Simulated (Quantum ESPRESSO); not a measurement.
# SnS under changes of volume

One of the cells (24.863 Å³/atom); the others are scaled copies at fixed shape and fractional positions:

```
Sn S
1.0
     2.07400   -5.74000    0.00000
     2.07400    5.74000    0.00000
     0.00000    0.00000    4.17700
Sn S
2 2
Direct
  0.12000 0.88000 0.75000
  0.88000 0.12000 0.25000
  0.34900 0.65100 0.75000
  0.65100 0.34900 0.25000
```

Measurements of this composition are mostly on another form, of space group No. 62.

* Program: Quantum ESPRESSO 7.5
* Functional: LDA
* Potentials or basis: GBRV 1.5 LDA
* Cutoff: 925 eV
* Density cutoff: 7401 eV
* k mesh: 5 × 5 × 5
* Occupations: fermi-dirac, width 0.05 eV
* Spin: no spin polarisation

| volume (Å³/atom) | energy over the lowest point (meV/atom) | pressure (GPa) | gap on the mesh (eV) |
| --- | --- | --- | --- |
| 23.371 | 0.00 | -2.8 | 0.81 |
| 23.869 | 10.02 | -3.9 | 0.85 |
| 24.366 | 23.48 | -5.0 | 0.90 |
| 24.863 | 39.97 | -5.9 | 0.94 |
| 25.360 | 59.16 | -6.7 | 0.97 |
| 25.858 | ? | ? | ? |
| 26.355 | 104.46 | -8.1 | 1.01 |

Question: What does the run at 25.858 Å³/atom give?

Answer: Energy over the lowest point 80.75 meV/atom; pressure -7.4 GPa; gap on the mesh 0.99 eV.

Worked out: A Birch-Murnaghan fit of order 3 (a polynomial in V^(-2/3)) to the other rows has no minimum within the range. It gives 80.78 meV/atom at 25.858 Å³/atom, against the run's 80.75, and -dE/dV = -7.3 GPa, against -7.4. A parabola through the other rows of the gap, of slope 1.13 eV per unit of ln V there, gives 0.99 eV, against the run's 0.99.

Energies are extrapolated to zero smearing.

Caveats: spin-orbit coupling is left out, which moves the levels of the heavy elements; an odd mesh through Γ misses points on the zone boundary, where band edges often lie; the cell was measured hot, at 905 K.

Cost: 7 timed runs behind this (LDA single point; inputs of 4 atoms) took 85 to 94 s of wall time each (median 90 s), on 2 MPI ranks of Arm Neoverse V1. Launch command: `OMP_NUM_THREADS=1 mpirun -n 2 pw.x -nk 2 -in pw.in > pw.out`. The hosts were shared with other jobs.
